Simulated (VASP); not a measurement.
Write the native input for VASP 6.6.1 that does the following.

* Task: band structure
* Functional: PBEsol
* Potentials or basis: VASP PAW PBE potentials, release 64 (Se, Ge_d)
* Cutoff: 520 eV
* k mesh: 3 × 7 × 6
* Occupations: fermi-dirac, width 0.05 eV
* Spin: no spin polarisation
* Further INCAR settings: ALGO = Fast; EDIFF = 1e-07

The structure of GeSe lies in POSCAR:

```
GeSe
1.0
   10.7900000000      0.0000000000      0.0000000000
    0.0000000000      3.8200000000      0.0000000000
    0.0000000000      0.0000000000      4.3800000000
Se Ge
4 4
Direct
    0.1480000000      0.2500000000      0.5030000000
    0.6480000000      0.2500000000      0.9970000000
    0.3520000000      0.7500000000      0.0030000000
    0.8520000000      0.7500000000      0.4970000000
    0.8790000000      0.2500000000      0.1060000000
    0.3790000000      0.2500000000      0.3940000000
    0.6210000000      0.7500000000      0.6060000000
    0.1210000000      0.7500000000      0.8940000000
```

The input as run:

INCAR

```
SYSTEM = GeSe
ALGO     = Fast           ! electronic algorithm
EDIFF    = 1E-7           ! SCF threshold, eV
ENCUT    = 520            ! plane-wave cutoff, eV
GGA      = PS             ! functional
ISIF     = 2              ! what is computed and relaxed
ISMEAR   = -1             ! smearing method
LASPH    = .True.         ! aspherical terms in the spheres
LCHARG   = .False.        ! write CHGCAR
LREAL    = .False.        ! projectors in reciprocal space
LWAVE    = .False.        ! write WAVECAR
NELM     = 80             ! most SCF steps
PREC     = Accurate       ! precision mode
SIGMA    = 0.05           ! smearing width, eV
```

KPOINTS

```
k-points
0
Gamma
  3 7 6
  0 0 0
```

KPOINTS_OPT

```
path GXSYGZURTZ,YT,UX,SR
15
line-mode
reciprocal
 0.0000000000  0.0000000000  0.0000000000  G
 0.0000000000  0.5000000000  0.0000000000  X

 0.0000000000  0.5000000000  0.0000000000  X
 0.0000000000  0.5000000000  0.5000000000  S

 0.0000000000  0.5000000000  0.5000000000  S
 0.0000000000  0.0000000000  0.5000000000  Y

 0.0000000000  0.0000000000  0.5000000000  Y
 0.0000000000  0.0000000000  0.0000000000  G

 0.0000000000  0.0000000000  0.0000000000  G
 0.5000000000  0.0000000000  0.0000000000  Z

 0.5000000000  0.0000000000  0.0000000000  Z
 0.5000000000  0.5000000000  0.0000000000  U

 0.5000000000  0.5000000000  0.0000000000  U
 0.5000000000  0.5000000000  0.5000000000  R

 0.5000000000  0.5000000000  0.5000000000  R
 0.5000000000  0.0000000000  0.5000000000  T

 0.5000000000  0.0000000000  0.5000000000  T
 0.5000000000  0.0000000000  0.0000000000  Z

 0.0000000000  0.0000000000  0.5000000000  Y
 0.5000000000  0.0000000000  0.5000000000  T

 0.5000000000  0.5000000000  0.0000000000  U
 0.0000000000  0.5000000000  0.0000000000  X

 0.0000000000  0.5000000000  0.5000000000  S
 0.5000000000  0.5000000000  0.5000000000  R
```

Potentials or basis: VASP PAW PBE potentials, release 64 (Se, Ge_d).

Launch:

```bash
$ cat potpaw_PBE.64/Se/POTCAR potpaw_PBE.64/Ge_d/POTCAR > POTCAR
$ mpirun -np 1 vasp_std > vasp.out
```

It gave:

```
Pressure                : 0.0 GPa
Largest force           : 0.211 eV/Å
Band gap on the k mesh  : 0.57 eV, indirect (least direct gap 0.67 eV)
Band gap along the path : 0.57 eV, indirect (least direct gap 0.67 eV)
```

Caveat: the PAW data sets were made with another functional, which shifts forces and pressure a little.

Wall time 15 min on 1 thread of Intel(R) Xeon(R) Platinum 8488C (Sapphire Rapids) (shared host), peak memory 0.5 GiB.
